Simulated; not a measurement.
# ScCuS2: the gap against volume

ScCuS2, P3m1, a = 3.734 Å, c = 5.998 Å. The structure is a COD entry; whether it is the stable form wasn't checked. The program: r2SCAN, PAW, 500 eV, Γ-centred 9×9×6 mesh on 4 atoms, Gaussian smearing 0.02 eV; no spin polarisation. Shape and atoms are relaxed at each volume; x = ln(V/V0) with V0 = 18.103 Å³/atom. The gap is read at the mesh points alone.

```tsv
x	gap y (eV)
-0.0619	1.025
-0.0305	1.072
0.0000	1.113
0.0296	1.147
0.0583	?
```

Problem. Fit a straight line to the other rows, give the volume deformation potential of the gap and its pressure coefficient, and predict the missing gap. B0 = 91.0 GPa.

Solution. Means x = -0.01570, y = 1.0893; Σ(Δx)² = 0.004652, ΣΔxΔy = 0.006213; the slope is their ratio. y = 1.110 + 1.335 x. The slope is the deformation potential a = dE_g/d ln V = 1.33 eV, and dE_g/dP = −a/B0 = -14.7 meV/GPa. With a term in x² added, the coefficient of x becomes 1.243, 7 % less, which shows how far this figure hangs on the form. At x = 0.0583 the fit asked for gives 1.188 eV. The run gave 1.178 eV, so the fit is 0.010 eV too high, 6.5 % of the span of the series, against an rms of 0.003 eV on the fitted rows. The row lies outside the fitted range. With a term in x² added, a fit to the same known rows predicts 1.176 eV, so most of the miss is curvature that the known rows already hold.

An odd mesh misses points on the zone edge, so a gap read on it can be too wide. Semilocal functionals give gaps under the measured ones; changes of the gap mostly carry over better.

Cost: 5 runs of about 11 core-minutes in all, on Arm Neoverse V2 (shared hosts).